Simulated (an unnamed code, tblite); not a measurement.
HfPbO3: GFN1-xTB, run from Python

These are simulated results from tblite 0.8.0, not measurements. The cell began as a database structure and was relaxed with r2SCAN in plane waves (unnamed code). It may be hypothetical. All runs are without spin polarisation.

It is cubic, Pm-3m (No. 221); conventional cell a = 4.132 Å, 14.11 Å³ an atom. Around Hf lie 6 O at 2.07 Å; around Pb lie 12 O at 2.92 Å; around O lie 2 Hf at 2.07 Å and 4 Pb at 2.92 Å.

tblite solves periodic systems at the zone centre alone, so the script builds a cluster of 2×2×2 conventional cells (40 atoms), which folds in a coarse mesh of k points.

Input script:

```python
import json
from ase import Atoms
from ase.build import make_supercell
from ase.units import Bohr, GPa, Hartree
from tblite.interface import Calculator

atoms = Atoms(['Hf', 'Pb', 'O', 'O', 'O'],
              cell=[[4.13199489, 0.0, 0.0], [0.0, 4.13199489, 0.0], [0.0, 0.0, 4.13199489]],
              scaled_positions=[[0.5, 0.5, 0.5], [0.0, 0.0, 0.0], [0.0, 0.5, 0.5], [0.5, 0.0, 0.5], [0.5, 0.5, 0.0]],
              pbc=True)
cluster = make_supercell(atoms, [[2, 0, 0], [0, 2, 0], [0, 0, 2]])
calc = Calculator('GFN1-xTB', cluster.numbers, cluster.positions / Bohr, lattice=cluster.cell[:] / Bohr, periodic=cluster.pbc)
calc.set('temperature', 0.02 / Hartree)
calc.set('max-iter', 150)
res = calc.singlepoint()
levels = res.get('orbital-energies') * Hartree
nv = round(res.get('orbital-occupations').sum() / 2)
cells = len(cluster) // len(atoms)
out = {'energy_per_cell': res.get('energy') * Hartree / cells, 'homo': levels[nv - 1], 'lumo': levels[nv],
       'stress': (-res.get('virial') * Hartree / cluster.get_volume() / GPa).tolist(), 'charges': res.get('charges')[:len(atoms)].tolist(), 'electrons': 2 * nv / cells}
json.dump(out, open('results.json', 'w'))
for key, value in out.items():
    print(key, value)
```

Command: `python run.py`.

What it printed:

```
------------------------------------------------------------
  cycle        total energy    energy error   density error
------------------------------------------------------------
      1     -110.5560689429  -1.1047970E+02   1.4304134E+00
      2     -91.56949239909   1.8986577E+01   2.5442981E+00
      3     -121.3361645252  -2.9766672E+01   1.0131339E+00
      4     -134.9811440267  -1.3644980E+01   3.2214929E-01
      5     -134.2201610909   7.6098294E-01   4.2420071E-01
      6     -135.0788374449  -8.5867635E-01   2.0746792E-01
      7     -135.5295880835  -4.5075064E-01   6.2509936E-02
      8     -135.5639063454  -3.4318262E-02   3.0533026E-02
      9     -135.5740102043  -1.0103859E-02   1.3673681E-02
     10     -135.5762467075  -2.2365032E-03   4.4093861E-03
     11     -135.5764093598  -1.6265234E-04   3.3546059E-03
     12     -135.5765709750  -1.6161524E-04   1.0437900E-03
     13     -135.5765842065  -1.3231433E-05   1.7323250E-04
     14     -135.5765845508  -3.4437471E-07   6.4505239E-05
     15     -135.5765845830  -3.2150950E-08   4.3837361E-05
     16     -135.5765846009  -1.7934468E-08   2.6016192E-05
     17     -135.5765846101  -9.1499430E-09   1.5499412E-06
------------------------------------------------------------

energy_per_cell -461.15334746127564
homo -17.074199906647546
lumo -15.148091302717937
stress [[-4.35788892248852, 2.7325728795203033e-05, 2.7325728917672542e-05], [2.7325728795268546e-05, -4.357888922488207, 2.7325728748068357e-05], [2.7325728917597224e-05, 2.7325728748092274e-05, -4.357888922488233]]
charges [1.086033310574028, 0.6842533197802649, -0.5900956436703928, -0.5900956436703582, -0.5900956436704639]
electrons 26.0
```

The cycle table is in hartree for the whole cluster, and the lines after it are in eV (the energy for one cell). The printed stress is in GPa and positive in compression, and the pressure is its mean diagonal.

GFN1-xTB gives a gap of 1.93 eV. On the same cell, plane-wave PBE (unnamed code, 6×6×6 k points and the special points) gives a gap of 2.47 eV and r2SCAN a gap of 2.91 eV; on shared hosts these took about 3.7 and 8.5 core-seconds on the 5-atom cell. Spin-orbit coupling, left out in all these runs, can cut or reorder the gap by tenths of an eV, up to about 1 eV with Pb or Bi. xTB was fitted to molecules, so gaps, charges and pressures of solids can be far off, and the gap also depends on the size of the cluster.

The same script was run on cells scaled at fixed shape and fractional coordinates:

```csv
volume (Å³/atom),energy (meV/atom),"pressure (GPa, positive in compression)",gap (eV)
12.42,20.5,10.20,1.74
13.26,-8.7,1.46,1.94
14.11,0.0,-4.36,1.93
14.96,34.0,-8.25,1.65
15.80,85.0,-10.84,1.43
```

A Birch-Murnaghan fit puts the minimum at 13.45 Å³/atom, 4.7 % below the given cell, with a bulk modulus of 103 GPa at fixed shape.

xTB was fitted mostly to molecules, and a small cluster samples few k points, so gaps, pressures and kinks along a curve can be far from a solid's.

Spin-orbit coupling is left out; in compounds of Pb, Bi, Tl or Hg it can lower a gap by up to about 1 eV, split its edges or invert the bands.
